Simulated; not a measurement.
# HgS under changes of volume

One of the cells (21.736 Å³/atom); the others are scaled copies at fixed shape and fractional positions:

```
Hg S
1.0
     0.00000    2.79076    2.79076
     2.79076    0.00000    2.79076
     2.79076    2.79076    0.00000
Hg S
1 1
Direct
  0.00000 0.00000 0.00000
  0.50000 0.50000 0.50000
```

Measurements of this composition are mostly on another form, of space group No. 152.

```yaml
Program: an electronic-structure code
Functional: PBE
Potentials_or_basis: PseudoDojo standard (PBE files)
Cutoff: 898 eV
Density_cutoff: 3592 eV
k_mesh: 8 × 8 × 8
Occupations: fermi-dirac, width 0.05 eV
Spin: no spin polarisation
```

```csv
volume (Å³/atom),energy over the lowest point (meV/atom),pressure (GPa)
20.431,?,?
20.866,3.70,2.2
21.301,0.00,0.6
21.736,0.20,-0.7
22.170,3.84,-1.9
22.605,10.53,-3.0
23.040,19.88,-3.9
```

**Question.** What does the run at 20.431 Å³/atom give?

**Answer.** Energy over the lowest point 11.82 meV/atom; pressure 3.9 GPa.

Worked out: A Birch-Murnaghan fit of order 3 (a polynomial in V^(-2/3)) to the other rows has its minimum at 21.49 Å³/atom with B0 = V·E''(V) = 67 GPa and B' = 5.2. It gives 11.84 meV/atom at 20.431 Å³/atom, against the run's 11.82, and -dE/dV = 3.9 GPa, against 3.9.

Energies are extrapolated to zero smearing.

Cost: 7 timed runs behind this (PBE single point; inputs of 2 atoms) took 0.82 to 1.1 s of wall time each (median 0.9 s), on 2 threads of Intel Xeon Platinum 8581C (Emerald Rapids). Launch command: `dft run input.yaml --threads 2 --pin off --max-ram 5120MiB --backend cpu --events-out ev --progress --plain --runs-dir out`. The hosts were shared, so the times are rough. The program was a development build.
